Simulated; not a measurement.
KEuS₂ (R-3m); U = 3 eV on Eu f, around-mean-field double counting.

```
CELL_PARAMETERS angstrom
2.04905 1.18302 7.27373
-2.04905 1.18302 7.27373
0.00000 -2.36604 7.27373
ATOMIC_POSITIONS crystal
K 0.00000 0.00000 0.00000
Eu 0.50000 0.50000 0.50000
S 0.23536 0.23536 0.23536
S 0.76464 0.76464 0.76464
```

Geometry: a measured structure from COD; nothing is relaxed.

Settings: PBE, 10×10×10 k mesh, Fermi–Dirac smearing of 0.05 eV. PAW means the program on its default frozen-core files. Site moments are integrated in spheres about the atoms. Start moments (μB): Eu2 7. DFT+U (Dudarev's form): U = 3.0 eV on Eu f.

The self-consistent cycle went as follows.

```tsv
iteration	Harris–Foulkes energy less the last (meV)	density residual (eV)	M (μB)	∫|m| (μB)
1	2380.422	3.9e+00	6.0000	6.5637
2	7322.861	1.5e+00	6.0027	7.0269
3	5392.440	1.6e+00	6.0000	6.5840
4	2931.708	5.1e-01	6.0000	6.5473
5	1433.351	1.6e+00	6.0123	7.2103
6	803.300	1.0e-02	6.0000	6.7315
7	475.128	2.1e-01	6.0000	6.5044
8	282.369	5.3e-02	6.0000	6.4916
9	157.474	1.3e-01	6.0000	6.3724
10	96.063	1.9e-03	6.0000	6.3999
11	50.627	1.3e-02	6.0000	6.3731
12	32.386	1.9e-02	6.0000	6.2747
13	21.571	4.0e-04	6.0000	6.2710
14	14.133	1.2e-03	6.0000	6.2460
15	6.955	2.0e-02	6.0000	6.2634
16	7.001	1.0e-03	6.0000	6.2188
17	5.415	1.4e-04	6.0000	6.2119
18	3.285	2.3e-05	6.0000	6.1978
19	1.311	8.8e-05	6.0000	6.1796
20	0.013	2.1e-04	6.0000	6.1457
21	0.012	3.3e-06	6.0000	6.1470
22	0.004	5.1e-07	6.0000	6.1473
23	0.000	1.9e-07	6.0000	6.1472
24	0.000	3.4e-08	6.0000	6.1472
25	0.000	6.3e-10	6.0000	6.1472
26	0.000	6.2e-10	6.0000	6.1472
27	0.003	3.8e-06	6.0000	6.1473
28	0.000	3.5e-07	6.0000	6.1473
29	0.000	6.0e-09	6.0000	6.1472
30	0.000	6.2e-10	6.0000	6.1472
31	0.000	2.2e-06	6.0000	6.1471
32	0.000	1.1e-07	6.0000	6.1472
33	0.000	2.0e-10	6.0000	6.1472
```

Site moments (μB): K1 0.00, Eu2 5.96, S3 -0.03, S4 -0.03. Cell moment 6.00 μB.

Spin–orbit coupling is left out although heavy atoms are present. With open f shells a run can end in a state that isn't the lowest. The magnetic state is the one that this cell and start allow. It needn't be the compound's measured order, which may need a larger cell or be absent.

Time and hardware: the run behind this (4 atoms in its input) took 6.5 min (wall time) on 2 threads of Arm Neoverse V1, with a peak memory of 3.7 GiB. The command was `dft run input.yaml --threads 2 --pin off --max-ram 6144MiB --backend cpu --events-out ev --progress --plain --runs-dir out`. The host was shared, and the program was a development build.
